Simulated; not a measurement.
Crystal: MnRh.

```
Rh Mn
1.0
     3.04400    0.00000    0.00000
     0.00000    3.04400    0.00000
     0.00000    0.00000    3.04400
Rh Mn
1 1
Direct
  0.50000 0.50000 0.50000
  0.00000 0.00000 0.00000
```

Base run:

```yaml
Program: an electronic-structure code
Functional: PBE
Potentials_or_basis: built-in PAW
Cutoff: "420 eV (not typed: the program's choice for these potentials)"
k_mesh: 9 × 9 × 9
Occupations: gaussian, width 0.02 eV
Spin: collinear spin, ferromagnetic start
Starting_moments: "[0.6, 4.0] μB"
```

Its results: band gap on the k mesh none (metal or under the smearing width); pressure -2.0 GPa; net moment 4.10 μB per cell; site moments Rh +0.53; Mn +3.47 μB.

Question: The run is repeated on the same cell with these changes: functional from PBE to PBEsol; occupations from gaussian, width 0.02 eV to gaussian, width 0.05 eV. What comes out?

Answer: Band gap on the k mesh none (metal or under the smearing width); pressure -10.2 GPa; net moment 4.09 μB per cell; site moments Rh +0.52; Mn +3.46 μB.

Caveats: the PAW data sets come from PBE, with cores solved anew for the run's functional, which leaves a small shift of forces and pressure (some runs).

Wall-clock times with 2 atoms in the input: PBE single point, 2 s; PBEsol single point, 2.7 s. They ran on 2 threads of Arm Neoverse V2. Each time covers all that its run computed. The hosts were shared with other jobs. The program was a development build.
